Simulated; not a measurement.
**VO₂: computed properties**

Computed with an electronic-structure code, DFT PBE, scalar-relativistic, plane waves, PAW.

Cutoff 420 eV; k points 8×8×12 on the computed 6-atom cell (Γ-centred); Gaussian smearing, width 0.10 eV; collinear spin from starting moments 0.92 0.92 0 0 0 0 μB.

The structure is relaxed at this level of theory with its symmetry kept.

```xyz
6
Lattice="4.5835 0.0000 0.0000 0.0000 4.5835 0.0000 0.0000 0.0000 2.8384" Properties=species:S:1:pos:R:3 pbc="T T T"
V     0.0000    0.0000    0.0000
V     2.2918    2.2918    1.4192
O     1.3750    1.3750    0.0000
O     0.9167    3.6668    1.4192
O     3.2085    3.2085    0.0000
O     3.6668    0.9167    1.4192
```

```json
{"Space group": "P4_2/mnm (No. 136)", "Volume per atom": "67.1 bohr³", "Formation energy from the elements' standard states (uncorrected)": "-2.342 eV/atom", "Kohn–Sham band gap": "none (metal)", "Density of states at the Fermi level": "2.99 states/eV per cell", "Löwdin character within 0.5 eV of the Fermi level": "V 3d 82 %, O 2p 16 %", "Bulk modulus": "220 GPa", "Its pressure derivative": "5.4", "Bader charges (e)": "V (2 in the cell) 2.11, O (4 in the cell) -1.05", "Total moment": "2.00 μB per cell", "Site moments (μB; atoms counted from 1 over the whole cell)": "V (atom 1) 0.83, V (atom 2) 0.83, O (atom 3) -0.05, O (atom 4) -0.05, O (atom 5) -0.05, O (atom 6) -0.05"}
```

Only this magnetic start was tried.

Run times: 11 of the runs behind this needed 4.7 s to 3.7 min of wall time each (median 1.9 min), on one thread of Intel Xeon Platinum 8488C (Sapphire Rapids), where recorded. For example: PBE fixed-volume relaxation (7 runs), 86 s to 3.7 min each; PBE cell relaxation, 3.2 min. The times give a sense of scale, and aren't a controlled comparison. Some hosts were shared, so the times are rough. The program was a development build.
